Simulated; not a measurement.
## Energy landscape near a TaRu structure

Computed with an electronic-structure code, DFT PBEsol, scalar-relativistic, plane waves, PAW.

Settings: cutoff 420 eV, Γ-centred mesh 14×14×12 on the computed 2-atom cell, Gaussian smearing of 0.10 eV; no spin polarisation.

Reference cell:

```
Ta Ru
1.0
     3.05300    0.00000    0.00000
     0.00000    3.05300    0.00000
     0.00000    0.00000    3.38900
Ta Ru
1 1
Direct
  0.50000 0.50000 0.50000
  0.00000 0.00000 0.00000
```

Each variant moves atoms of this cell by the vectors given, if any (Å), and then applies a symmetric strain (tensor components, Cartesian axes). The reference cell isn't relaxed at this level. Energies are per atom at zero smearing, counted from the reference cell. Pressure is positive in compression.

1. strain (xx yy zz yz xz xy, %) 1.53 1.53 -4.47 0.00 0.00 0.00
2. strain (xx yy zz yz xz xy, %) 0.38 0.38 -8.62 0.00 0.00 0.00
3. strain (xx yy zz yz xz xy, %) 0.33 0.33 -8.67 0.00 0.00 0.00
4. strain (xx yy zz yz xz xy, %) 3.84 3.84 5.34 0.00 0.00 0.00
5. strain (xx yy zz yz xz xy, %) -1.32 -1.32 0.18 0.00 0.00 0.00
6. strain (xx yy zz yz xz xy, %) 0.83 0.83 -8.18 0.00 0.00 0.00

The reference cell has pressure -5.23 GPa, largest force 0.000 eV/Å and no gap (metal).

```csv
variant,ΔE (meV/atom),P (GPa),space group
1,19.1,-1.42,P4/mmm
2,83.2,19.19,P4/mmm
3,86.0,19.74,P4/mmm
4,251.0,-29.27,P4/mmm
5,-5.3,1.36,P4/mmm
6,62.1,14.51,P4/mmm
```

Variant 5 lies under the reference cell, which is therefore no minimum at this level.

Spin-orbit coupling is left out, which matters for the bands of heavy elements.

Run times: 7 timed runs behind this (PBEsol single point; inputs of 2 atoms) took 7.1 to 15 s of wall time each (median 13 s), on one thread of Arm Neoverse V2 (where recorded). Launch command of the longest: `dft run input.yaml --threads 1 --pin off --max-ram 1331MiB --backend cpu --events-out ev --progress --plain --runs-dir out`. Some hosts were shared, and the program was a development build.
